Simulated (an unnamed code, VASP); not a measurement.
# One calculation of SnSe, two programs

```
Sn Se
1.0
     4.28533    0.00000    0.00000
     0.00000    4.28533    0.00000
     0.00000    0.00000   10.99069
Sn Se
2 2
Direct
  0.50000 0.00000 0.37223
  0.00000 0.50000 0.62777
  0.50000 0.00000 0.61604
  0.01609 0.50478 0.37904
```

Change from the starting cell: one atom moved.

Alike in both runs: task single point; functional PBE; k mesh 6 × 6 × 4; occupations gaussian, width 0.02 eV; no spin polarisation.

```csv
,VASP,unnamed code
version,VASP 6.6.1,unnamed code
potentials or method,"VASP PAW PBE potentials, release 64 (Sn_d, Se)","scalar-relativistic, plane waves, PAW"
plane-wave cutoff (eV),520,420
valence electrons in the cell,40,60
```

The unnamed code gave:

| Quantity | Value |
| --- | --- |
| gap on the k mesh at the Fermi level (eV) | 1.52 |
| least direct gap on the mesh (eV) | 1.56 |
| rms of the force components (eV/Å) | 0.119 |

Estimate VASP's values.

gap on the k mesh at the Fermi level (eV): 1.51; least direct gap on the mesh (eV): 1.55; rms of the force components (eV/Å): 0.122.

Atom by atom the forces differ by 0.008 eV/Å (rms over components). With one functional, cell and mesh, what is left measures potentials, basis and numerics. The two sets of potentials don't hold the same shells in valence.

Caveats: spin-orbit coupling is left out, which moves the levels of the heavy elements.

Run times:

|  | VASP | unnamed code |
| --- | --- | --- |
| wall time | not given | 30 s |
| run on | 1 core | 1 thread |
| processor | AMD EPYC 9R45 (Zen 5) | not recorded |
| launch command | `mpirun -np 1 vasp_std > vasp.out` | `dft run input.yaml --threads 1 --pin off --max-ram 1331MiB --backend cpu --events-out ev --progress --plain --runs-dir out` |

Each time is that of a single run on a host shared with other jobs, which can slow it. A run may also have computed things that aren't shown. The unnamed code was a development build.
